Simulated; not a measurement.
Theory: DFT PBE, scalar-relativistic, plane waves, PAW.

Levels along Γ–Y–C0 | Σ0–Γ–Z–A0 | E0–T–Y | Γ–S–R–Z–T, in eV from a zero inside the gap, sorted by energy at each point. Points in fractions of the primitive reciprocal vectors: Γ (0.000 0.000 0.000), Y (-0.500 0.500 0.000), C0 (-0.488 0.512 0.000), Σ0 (0.488 0.488 0.000), Z (0.000 0.000 0.500), A0 (0.488 0.488 0.500), E0 (-0.488 0.512 0.500), T (-0.500 0.500 0.500), S (0.000 0.500 0.000), R (0.000 0.500 0.500).
```tsv
point	k (1/Å, with 2π)	band 17	band 18	band 19	band 20	band 21	band 22	band 23
Γ	0.000	-2.20	-1.50	-1.45	-0.97	0.97	3.22	3.94
-	0.136	-2.26	-1.65	-1.48	-1.01	1.01	3.23	3.96
-	0.272	-2.40	-2.02	-1.55	-1.14	1.12	3.24	4.00
-	0.409	-2.62	-2.45	-1.66	-1.34	1.24	3.25	4.07
-	0.545	-2.85	-2.64	-1.78	-1.59	1.32	3.26	4.14
-	0.681	-2.85	-2.53	-1.89	-1.85	1.33	3.27	4.22
-	0.817	-2.69	-2.38	-2.06	-1.96	1.30	3.28	4.28
Y	0.953	-2.64	-2.32	-2.15	-1.98	1.29	3.29	4.29
-	0.957	-2.64	-2.32	-2.15	-1.98	1.29	3.29	4.29
-	0.960	-2.64	-2.32	-2.15	-1.98	1.29	3.29	4.29
-	0.963	-2.64	-2.32	-2.15	-1.98	1.29	3.29	4.29
-	0.966	-2.64	-2.32	-2.15	-1.99	1.29	3.29	4.29
-	0.970	-2.64	-2.33	-2.15	-1.99	1.29	3.29	4.29
-	0.973	-2.64	-2.33	-2.14	-1.99	1.29	3.29	4.29
C0	0.976	-2.64	-2.33	-2.14	-1.99	1.29	3.29	4.29
Σ0	0.976	-2.64	-2.33	-2.14	-1.99	1.29	3.29	4.29
-	1.112	-2.65	-2.41	-2.36	-1.96	1.27	3.24	4.24
-	1.248	-2.69	-2.65	-2.33	-1.74	1.23	3.16	4.12
-	1.385	-2.74	-2.45	-2.09	-1.52	1.18	3.09	4.00
-	1.521	-2.82	-2.31	-1.84	-1.31	1.12	3.08	3.91
-	1.657	-2.29	-2.24	-1.65	-1.13	1.05	3.13	3.90
-	1.793	-2.21	-1.71	-1.54	-1.01	0.99	3.19	3.93
Γ	1.929	-2.20	-1.50	-1.45	-0.97	0.97	3.22	3.94
-	2.079	-2.43	-1.55	-1.48	-1.01	1.16	3.24	3.89
-	2.228	-2.99	-1.69	-1.55	-1.16	1.62	3.28	3.75
-	2.378	-3.19	-1.89	-1.67	-1.41	2.18	3.34	3.56
-	2.527	-3.27	-2.06	-1.80	-1.79	2.73	3.39	3.41
-	2.677	-3.36	-2.29	-2.05	-1.88	3.18	3.27	3.48
-	2.826	-3.42	-2.87	-1.96	-1.94	3.20	3.47	3.54
Z	2.976	-3.48	-3.45	-1.96	-1.92	3.18	3.55	3.58
-	3.112	-3.35	-3.29	-2.23	-1.91	3.11	3.47	3.59
-	3.248	-3.18	-2.95	-2.93	-1.89	2.92	3.26	3.61
-	3.385	-3.13	-3.00	-2.63	-1.85	2.70	3.01	3.64
-	3.521	-2.92	-2.81	-2.41	-1.76	2.54	2.81	3.67
-	3.657	-2.72	-2.59	-2.30	-1.67	2.47	2.69	3.70
-	3.793	-2.38	-2.27	-2.25	-1.62	2.49	2.66	3.71
A0	3.930	-2.29	-2.24	-1.93	-1.60	2.51	2.67	3.72
E0	3.930	-2.29	-2.24	-1.93	-1.60	2.51	2.67	3.72
-	3.933	-2.29	-2.24	-1.93	-1.60	2.51	2.67	3.72
-	3.936	-2.29	-2.24	-1.93	-1.60	2.51	2.67	3.72
-	3.939	-2.29	-2.24	-1.93	-1.60	2.51	2.67	3.72
-	3.942	-2.29	-2.24	-1.93	-1.60	2.51	2.67	3.72
-	3.946	-2.29	-2.24	-1.93	-1.60	2.51	2.67	3.72
-	3.949	-2.29	-2.24	-1.92	-1.60	2.51	2.67	3.72
T	3.952	-2.29	-2.24	-1.92	-1.60	2.51	2.67	3.72
-	4.102	-2.30	-2.15	-1.91	-1.71	2.61	2.67	3.57
-	4.251	-2.32	-2.07	-2.01	-1.88	2.67	2.87	3.23
-	4.401	-2.42	-2.38	-2.05	-1.86	2.73	2.80	3.24
-	4.550	-2.65	-2.48	-2.07	-1.88	2.33	2.85	3.63
-	4.700	-2.66	-2.53	-2.11	-1.92	1.86	3.04	3.98
-	4.849	-2.82	-2.38	-2.14	-1.97	1.46	3.21	4.21
Y	4.999	-2.64	-2.32	-2.15	-1.98	1.29	3.29	4.29
Γ	4.999	-2.20	-1.50	-1.45	-0.97	0.97	3.22	3.94
-	5.096	-2.22	-1.57	-1.50	-0.99	0.99	3.22	3.94
-	5.194	-2.26	-1.83	-1.58	-1.05	1.04	3.19	3.93
-	5.291	-2.32	-2.21	-1.68	-1.16	1.11	3.16	3.90
-	5.388	-2.64	-2.37	-1.76	-1.30	1.18	3.13	3.86
-	5.486	-3.00	-2.41	-1.83	-1.46	1.24	3.09	3.82
-	5.583	-3.05	-2.43	-1.84	-1.60	1.28	3.07	3.80
S	5.681	-3.08	-2.44	-1.83	-1.68	1.30	3.06	3.79
-	5.830	-3.11	-2.57	-1.79	-1.69	1.46	3.04	3.75
-	5.980	-2.90	-2.88	-1.75	-1.74	1.85	2.99	3.62
-	6.129	-3.20	-2.69	-1.82	-1.78	2.31	2.92	3.40
-	6.279	-3.33	-2.57	-1.90	-1.90	2.76	2.86	3.12
-	6.428	-3.24	-2.65	-2.13	-1.89	2.79	2.79	3.23
-	6.578	-3.07	-2.88	-2.40	-1.83	2.58	2.75	3.57
R	6.727	-3.05	-2.98	-2.55	-1.80	2.50	2.73	3.71
-	6.825	-3.06	-2.94	-2.60	-1.84	2.54	2.78	3.70
-	6.922	-3.10	-2.86	-2.75	-1.92	2.64	2.90	3.68
-	7.020	-3.09	-2.94	-2.79	-2.00	2.79	3.08	3.66
-	7.117	-3.14	-3.08	-2.53	-2.00	2.94	3.26	3.63
-	7.215	-3.29	-3.25	-2.24	-1.97	3.07	3.41	3.60
-	7.312	-3.41	-3.40	-2.03	-1.93	3.15	3.52	3.58
Z	7.410	-3.48	-3.45	-1.96	-1.92	3.18	3.55	3.58
-	7.546	-3.42	-3.34	-1.98	-1.96	3.15	3.50	3.59
-	7.682	-3.27	-3.07	-2.11	-1.95	3.04	3.35	3.63
-	7.818	-3.04	-2.75	-2.15	-1.94	2.90	3.15	3.67
-	7.954	-2.77	-2.48	-2.00	-1.93	2.75	2.95	3.70
-	8.091	-2.50	-2.31	-1.93	-1.80	2.62	2.79	3.71
-	8.227	-2.31	-2.27	-1.92	-1.65	2.54	2.70	3.72
T	8.363	-2.29	-2.24	-1.92	-1.60	2.51	2.67	3.72
```

The cell has space group Cmmm, 6 atoms and 40 electrons in the valence of the PAW potentials, and holds 3 elements, among them O; it is relaxed at this level.

Cutoff 420 eV, k mesh 6×6×10. No spin polarisation.

Task: Which material gives these bands?

Result: TaAlO4, conventional cell a = 6.437 Å, b = 6.591 Å, c = 3.002 Å, α = 90.00°, β = 90.00°, γ = 90.00°. Other compounds weren't ruled out.

Spin-orbit coupling is left out, which matters for the bands of heavy elements.

Another cell of TaAlO4 relaxed alike, in C2/m, lies 68 meV/atom lower, so this cell isn't the stable form at this level.

It was relaxed from a Materials Project cell.

Wall time of the runs, where recorded: PBE cell relaxation (2 runs, 6 to 12 atoms), 30 to 53 s each; PBE single point (6 atoms), 55 s. They ran on one thread of Intel Xeon 6975P-C (Granite Rapids). Launch command: `dft run input.yaml --threads 1 --pin off --max-ram 2560MiB --backend cpu --events-out ev --progress --plain --runs-dir out`. This isn't a like-for-like benchmark. The hosts were shared, and the program was a development build.
